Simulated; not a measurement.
## YbS: changes ranked by their effect on the pressure

```xyz
2
Lattice="0.0000 2.8319 2.8319 2.8319 0.0000 2.8319 2.8319 2.8319 0.0000" Properties=species:S:1:pos:R:3 pbc="T T T"
Yb    2.8319    2.8319    2.8319
S     0.0000    0.0000    0.0000
```

Atoms are numbered in the order listed.

The cell is the one relaxed in the Materials Project (mp-1820), not relaxed further here; entries there can be hypothetical.

Where the f shell is localised, expect the real compound to differ from this run without U.

The calculation used DFT, r2SCAN, all-electron LAPW, scalar-relativistic.

Settings: a Γ-centred 9×9×9 k mesh, Fermi–Dirac smearing of 0.02 eV, basis error target 0.25 meV/atom, no spin polarisation.

Spin–orbit coupling is off unless a change turns it on.

In this reference run the pressure is -3.3 GPa (positive in compression). Each change below is made alone, on the same k mesh, with fractional coordinates held unless an atom is moved; x, y and z are the Cartesian axes.

(1) One change shifts the pressure by +10.1 GPa. Which?
A. volume scaled by 1.025
B. volume scaled by 0.975
C. functional lda
D. functional pbe
E. functional pbesol
F. no relativity

Results:

(1) F. The others give: functional pbesol, -2.7 GPa; volume scaled by 1.025, -1.2 GPa; volume scaled by 0.975, +1.4 GPa; functional lda, -5.1 GPa; functional pbe, +0.9 GPa.

Cost: 7 timed runs behind this (inputs of 2 atoms) took 11 to 24 s of wall time each (median 21 s), on one thread (processor not recorded). The program was a development build.
